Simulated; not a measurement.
CaZn2Sb2: enthalpy against pressure

CaZn2Sb2, P-3m1, a = 4.411 Å, c = 7.343 Å. The structure is a COD entry; whether it is the stable form wasn't checked. The program: PBEsol, PAW, 420 eV, Γ-centred 12×12×6 mesh on 5 atoms, Gaussian smearing 0.10 eV; no spin polarisation. Cell and atoms are relaxed at each pressure, and no other structure is tried, so the rows at high pressure may lie past a change of phase. y is the enthalpy over the state at zero pressure; there V0 = 24.746 Å³/atom. The pressures are the targets, met within 0.03 GPa.

```
P (GPa) y (eV/atom)
   -3.0      -0.4792
    0.0       0.0000
    3.0       0.4506
    8.0       1.1561
   15.0            ?
   30.0       3.8674
   60.0       7.0139
```

Fit y = c1 P + c2 P² + c3 P³ to the other rows, say what c1 and c2 mean, and predict the missing value.

Least squares on the rows shown. y = 0.15309 P − 0.0010111 P² + 6.7989×10⁻⁶ P³. Since dH/dP = V, c1 is V0: 0.15309 eV/GPa × 160.2 = 24.525 Å³ against 24.746; c2 = −V0/(2B0) gives B0 = 76 GPa, where a Birch–Murnaghan fit to the volumes of the same runs (not shown) gives 49 GPa: a cubic over this range folds the higher terms into c2. Above P = −c2/(3 c3) = 50 GPa the cubic's slope, the volume, would rise with pressure, so the form fails there. At P = 15.0 the fit asked for gives 2.0918 eV/atom. The run gave 2.0754 eV/atom, so the fit is 0.0164 eV/atom too high, 0.22 % of the span of the series, against an rms of 0.0058 eV/atom on the fitted rows. With a term in P⁴ added, a fit to the same known rows predicts 2.0674 eV/atom, a smaller miss on the other side.

Run times: 7 of the runs behind this (inputs of 5 atoms) needed 77 s to 2.8 min of wall time each (median 2.6 min), on 1 to 2 threads of AMD EPYC 7R32 (Zen 2) or Arm Neoverse V1. Of these: PBEsol cell relaxation, 77 s on 2 threads. Launch command of the longest: `dft run input.yaml --threads 1 --pin off --max-ram 2560MiB --backend cpu --events-out ev --progress --plain --runs-dir out`. The hosts were shared, so the times are rough. The program was a development build.
